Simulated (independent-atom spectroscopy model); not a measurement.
# X-ray fluorescence of BaCoO₂

Material: BaCoO₂, density 5.702 g/cm³ (from a cell in the Crystallography Open Database). Simulated primary fluorescence of a thick homogeneous sample (Sherman equation, xraylib cascade cross sections); no secondary enhancement or detector response. Only a fixed set of main lines is modelled (Kα, Kβ; from Sc Lℓ, Lη, Lα, Lβ1-4,6,15, Lγ1-3; from Gd Mα and Mβ, which are rough), and Siegbahn partners within 80 eV are merged at their weighted mean. Lines under 1 keV or 0.3 % are left out.

Input settings:

```yaml
task: "xrf"
elements: ["Ba", "Co", "O"]
counts: [1, 1, 2]
density: 5.702   # g/cm^3
photon_energy: 59.54   # keV
incidence_angle: 45   # deg
take_off_angle: 45   # deg
```

Conditions: 59.54 keV photons, incidence 45°, take-off 45° from the surface.

| energy (keV) | assignment | relative intensity | depth (μm) |
| --- | --- | --- | --- |
| 4.465 | Ba Lα1,2 | 0.54 | 4.7 |
| 4.827 | Ba Lβ1 | 0.34 | 5.8 |
| 31.817 | Ba Kα2 | 53.2 | 98 |
| 32.194 | Ba Kα1 | 100.0 | 99 |
| 36.353 | Ba Kβ1,3 | 34.8 | 120 |
| 37.257 | Ba Kβ2 | 7.7 | 120 |

The depth is the 1/e sampling depth of each line in this geometry.

No peak is listed for Co, O: its lines are not excited, lie outside the range or fall under the cut.
